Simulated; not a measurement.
# SnC2O4, one structure, two calculations

Cell: a Materials Project structure (computed, not necessarily an observed phase).

```cif
data_SnC2O4
_symmetry_space_group_name_H-M 'C2/c'
_symmetry_Int_Tables_number 15
_cell_length_a 10.5613
_cell_length_b 5.7992
_cell_length_c 8.5011
_cell_angle_alpha 90.000
_cell_angle_beta 125.194
_cell_angle_gamma 90.000
loop_
_atom_site_label
_atom_site_type_symbol
_atom_site_symmetry_multiplicity
_atom_site_Wyckoff_symbol
_atom_site_fract_x
_atom_site_fract_y
_atom_site_fract_z
Sn Sn 4 e 0.5000 0.3983 0.2500
C C 8 f 0.3013 0.2049 0.4684
O7 O 8 f 0.5699 0.6920 0.4627
O11 O 8 f 0.2520 0.0368 0.3541
```

One atom of each set is listed; the run and its k-mesh use a cell of 14 atoms with edges of 6.02, 6.02, 8.50 Å.

First run. All values are calculated (DFT, PBE, plane waves and PAW, scalar-relativistic, 420 eV cutoff, Γ-centred 6×6×5 k-points, Fermi–Dirac smearing 0.05 eV), not measured.

```
site  V_zz (10²¹ V/m²)     η
  Sn            -18.76  0.56
   C              3.20  0.41
  O7              9.53  0.97
 O11            -11.26  0.50
```

Second run. The same atoms and settings, except that the cutoff is 350 eV.

(1) Given the first result, estimate the second.

## Answers

(1) 

```
site    V_zz     η  change of V_zz
  Sn  -18.72  0.56           +0.04
   C    3.14  0.43           -0.06
  O7    9.42  0.96           -0.11
 O11  -11.12  0.50           +0.14
```

The largest change of V_zz is on O11, from -11.26 to -11.12. In per cent, |V_zz| changes by 0 on Sn, -2 on C, -1 on O (all sites that start above 0.5). Isomer shifts (Sn against SnO₂, from the density at the nucleus and a line fitted to measured compounds for each functional; the lines scatter by about 0.1 mm/s, so smaller changes between functionals mean little): Sn 3.70 → 3.70 mm/s.

The largest force is 0.3 eV/Å, so the atoms aren't at the calculated equilibrium and relaxing them would move these values. Without spin–orbit coupling (the program notes it for Sn) the gradients can shift by some per cent, and by up to a factor of two, as the program warns.

Cost: of two timed runs behind this (inputs of 14 atoms), the shorter took 45 s of wall time and the longer 50 s, on one thread of Arm Neoverse V2. Launch command: `dft run input.yaml --threads 1 --pin off --max-ram 2560MiB --backend cpu --events-out ev --progress --plain --runs-dir out`. The hosts were shared with other jobs. The program was a development build.
